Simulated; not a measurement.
## 175Lu NMR of the central transition in LuPO4

Cell: a COD entry (listed for 773 K), its atoms then relaxed with PBE in this cell.

Space group I4_1/amd:1 (No. 141); a = 6.8090, c = 5.9768 Å.

| site | Wyckoff | site symmetry | x | y | z |
| --- | --- | --- | --- | --- | --- |
| Lu | 4a | -4m2 | 0.0000 | 0.5000 | 0.2500 |
| P | 4b | -4m2 | 0.0000 | 0.0000 | 0.5000 |
| O | 16h | .m. | 0.0000 | 0.1773 | 0.3372 |

One atom of each set is listed; the run and its k-mesh use a cell of 12 atoms with edges of 5.67, 5.67, 5.67 Å.

Method: Kohn–Sham DFT, PBE, plane waves and PAW, scalar-relativistic, 420 eV cutoff, Γ-centred 5×5×5 k-points, Fermi–Dirac smearing 0.02 eV.

175Lu has I = 7/2 and Q = 3490 mb (Pyykkö 2018); at 23.5 T its Larmor frequency is ν₀ = 114.2 MHz (from the bare nuclear moment; shielding lowers the observed one by a per cent or two). Only the quadrupole interaction is simulated: positions count from each site's isotropic chemical shift, and shift anisotropy, dipolar and J coupling are left out.

(1) Simulate the second-order pattern (static powder, Gaussian broadening 500 kHz) of site Lu (8 O at 2.26–2.35 Å).

## Answers

(1) The calculation gives C_Q = -281 MHz and η = 0.00, so ν_Q = 20.1 MHz and the centre of gravity lies at -15442 ppm (-1764 kHz).

offset (kHz), height and a bar:
```
  -6482.3          1 
  -6215.8         17 #####
  -5949.4         70 #####################
  -5682.9        100 ##############################
  -5416.5         78 #######################
  -5150.0         59 ##################
  -4883.5         50 ###############
  -4617.1         44 #############
  -4350.6         41 ############
  -4084.2         38 ###########
  -3817.7         36 ###########
  -3551.3         34 ##########
  -3284.8         33 ##########
  -3018.3         32 #########
  -2751.9         31 #########
  -2485.4         30 #########
  -2219.0         30 #########
  -1952.5         29 #########
  -1686.1         29 ########
  -1419.6         29 ########
  -1153.1         28 ########
   -886.7         28 ########
   -620.2         28 ########
   -353.8         28 ########
    -87.3         26 ########
    179.1         23 #######
    445.6         23 #######
    712.1         23 #######
    978.5         24 #######
   1245.0         25 #######
   1511.4         27 ########
   1777.9         29 ########
   2044.3         31 #########
   2310.8         35 ##########
   2577.3         41 ############
   2843.7         55 ################
   3110.2         71 #####################
   3376.6         50 ###############
   3643.1         12 ###
   3909.5          1
```

An axis of threefold or higher order runs through Lu, so V_zz lies along it and η is zero.

With ν_Q/ν₀ up to 0.18, terms beyond second order are no longer negligible.

Without spin–orbit coupling the gradients at and beside Lu can be off by some per cent, at some sites by more.

Timing: the run behind this (12 atoms in its input) took 71 s (wall time) on one thread of Arm Neoverse V1. Command: `dft run input.yaml --threads 1 --pin off --max-ram 2560MiB --backend cpu --events-out ev --progress --plain --runs-dir out`. The host was shared, so the time is rough. The program was a development build.
